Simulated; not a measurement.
Theory: DFT PBEsol, scalar-relativistic, plane waves, PAW. All cells share a 420 eV cutoff and Γ-centred k meshes spaced at most 0.3 Å⁻¹ (0.19 for metals, 2π included).

Temperature and zero-point effects are left out. Larger cells and other orderings weren't all tried, so the list isn't exhaustive. The k mesh leaves about 4 meV/atom of noise in metals. Spin–orbit coupling is left out. No run is spin-polarised.

17 distinct structures were compared, and only named types are asked about.

Which is lower for W, the omega or the samarium (9R) structure, and by how much?

The samarium (9R) structure, by 60 meV/atom. It takes 16.0 Å³/atom against 16.1.

Which is lower for W, the beta-tungsten (A15) or the fcc structure, and by how much?

The beta-tungsten (A15) structure, by 403 meV/atom. It takes 15.9 Å³/atom against 16.0.

Which is lower for W, the bcc or the hcp structure, and by how much?

The bcc structure, by 515 meV/atom. It takes 15.7 Å³/atom against 16.0.

Time and hardware: 28 of the runs behind this (PBEsol cell relaxation) took 3 s to 6.2 min of wall time each (median 52 s), on 1 to 8 threads of various AMD EPYC, Arm Neoverse and Intel Xeon processors (where recorded). Some hosts were shared, so the times are rough. The program was a development build.
